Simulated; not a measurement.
**How much do the gradients of SiO₂ depend on the method?**

Cell: a computed structure from the Materials Project (it need not be an observed phase), taken as it stands.

```cif
data_SiO2
_symmetry_space_group_name_H-M 'Ima2'
_symmetry_Int_Tables_number 46
_cell_length_a 9.8787
_cell_length_b 8.5164
_cell_length_c 5.1014
_cell_angle_alpha 90.000
_cell_angle_beta 90.000
_cell_angle_gamma 90.000
loop_
_atom_site_label
_atom_site_type_symbol
_atom_site_symmetry_multiplicity
_atom_site_Wyckoff_symbol
_atom_site_fract_x
_atom_site_fract_y
_atom_site_fract_z
Si Si 8 c 0.5930 0.8506 0.0003
O5 O 8 c 0.5610 0.7128 0.2090
O6 O 4 a 0.0000 0.0000 0.0623
O9 O 4 b 0.7500 0.5980 0.5244
```

One atom of each set is listed; the run and its k-mesh use a cell of 12 atoms with edges of 7.00, 7.00, 7.00 Å.

First run. Computed with an electronic-structure code: DFT, PBE, plane waves and PAW, scalar-relativistic, 420 eV cutoff, Γ-centred 5×5×5 k-points, Fermi–Dirac smearing 0.02 eV.

| site | V_zz (10²¹ V/m²) | η |
| --- | --- | --- |
| Si | 0.63 | 0.61 |
| O5 | 9.23 | 0.19 |
| O6 | 9.93 | 0.08 |
| O9 | 9.30 | 0.16 |

Second run. The same atoms and settings, except that the functional is r2SCAN and the cutoff is 500 eV.

Q: What does the second run give?

A: 

```
site  V_zz     η  change of V_zz
  Si  0.62  0.64           -0.01
  O5  9.11  0.19           -0.12
  O6  9.83  0.09           -0.10
  O9  9.16  0.16           -0.14
```

The largest change of V_zz is on O9, from 9.30 to 9.16. In per cent, |V_zz| changes by -2 on Si, -1 on O (all sites that start above 0.5).

For the first run: The largest force is 0.3 eV/Å, so the atoms aren't at the calculated equilibrium and relaxing them would move these values.

Cost: of two timed runs behind this (inputs of 12 atoms), the shorter took 34 s of wall time and the longer 77 s, on one thread of Arm Neoverse V1. Launch command: `dft run input.yaml --threads 1 --pin off --max-ram 2560MiB --backend cpu --events-out ev --progress --plain --runs-dir out`. The hosts were shared, so the times are rough. The program was a development build.
